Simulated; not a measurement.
# AlAs under changes of volume

One of the cells (18.577 Å³/atom); the others are scaled copies at fixed shape and fractional positions:

```xyz
2
Lattice="0.0000 2.6485 2.6485 2.6485 0.0000 2.6485 2.6485 2.6485 0.0000" Properties=species:S:1:pos:R:3 pbc="T T T"
As    0.0000    0.0000    0.0000
Al    2.6485    2.6485    2.6485
```

Measurements of this composition are mostly on another form, of space group No. 216.

| Property | Result |
| --- | --- |
| Program | unnamed code |
| Functional | PBE |
| Potentials or basis | all-electron LAPW, scalar-relativistic |
| Cutoff | 228 eV (chosen from the basis error) |
| Basis error allowed | 0.0005 eV/atom |
| k mesh | 9 × 9 × 9 |
| Occupations | fermi-dirac, width 0.05 eV |
| Spin | no spin polarisation |

```csv
volume (Å³/atom),energy over the lowest point (meV/atom),pressure (GPa)
17.462,19.56,6.0
17.834,8.44,3.8
18.206,?,?
18.577,0.00,0.1
18.949,1.71,-1.4
19.320,6.80,-2.8
19.692,14.88,-4.0
```

Problem. What does the run at 18.206 Å³/atom give?

Solution. Energy over the lowest point 2.08 meV/atom; pressure 1.9 GPa.

Worked out: A Birch-Murnaghan fit of order 3 (a polynomial in V^(-2/3)) to the other rows has its minimum at 18.59 Å³/atom with B0 = V·E''(V) = 81 GPa and B' = 4.8. It gives 2.09 meV/atom at 18.206 Å³/atom, against the run's 2.08, and -dE/dV = 1.8 GPa, against 1.9.

Energies are extrapolated to zero smearing.

Cost: 7 timed runs behind this (PBE single point; inputs of 2 atoms) needed 5.9 to 7 s of wall time each (median 6.7 s), on one thread of Intel Xeon Platinum 8488C (Sapphire Rapids). Launch command: `dft run input.yaml --threads 1 --pin off --max-ram 3072MiB --backend cpu --events-out ev --progress --plain --runs-dir out`. The hosts were shared, so the times are rough. The program was a development build.
